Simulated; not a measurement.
## Mg2Ge: the effect of target pressure

The system is Mg2Ge.

```xyz
3
Lattice="0.0000 3.1890 3.1890 3.1890 0.0000 3.1890 3.1890 3.1890 0.0000" Properties=species:S:1:pos:R:3 pbc="T T T"
Ge    0.0000    0.0000    0.0000
Mg    4.7835    4.7835    4.7835
Mg    1.5945    1.5945    1.5945
```

Alike in all runs:

```yaml
Program: an electronic-structure code
Task: relaxation of cell and atoms
Functional: PBEsol
Potentials_or_basis: all-electron LAPW, scalar-relativistic
Basis_error_allowed: 0.002 eV/atom
k_mesh: 7 × 7 × 7
Occupations: fermi-dirac, width 0.05 eV
Spin: no spin polarisation
```

Each run relaxes the cell or the atoms first.

| target pressure | relaxed volume (Å³/atom) |
| --- | --- |
| 0 GPa | 21.46 |
| 5 GPa | 19.81 |
| 10 GPa | 18.63 |
| 20 GPa | 16.96 |
| 30 GPa | ? |

**Question.** What does the run with target pressure 30 GPa give?

**Answer.** Relaxed volume 15.80 Å³/atom.

Worked out: In Murnaghan's law V^(-B') rises as a straight line in P. The other rows fit best with B' = 3.6, V0 = 21.46 Å³/atom and B0 = 54 GPa, which gives 15.82 Å³/atom at 30 GPa, against the run's 15.80.

Caveats: the volume moved by over 15 % (some runs).

Time and hardware: 5 timed runs behind this (PBEsol cell relaxation; inputs of 3 atoms) took 6.2 to 11 s of wall time each (median 9 s), on 2 threads of Arm Neoverse V2. Launch command: `dft run input.yaml --threads 2 --pin off --max-ram 8192MiB --backend cpu --events-out ev --progress --plain --runs-dir out`. The hosts were shared, and the program was a development build.
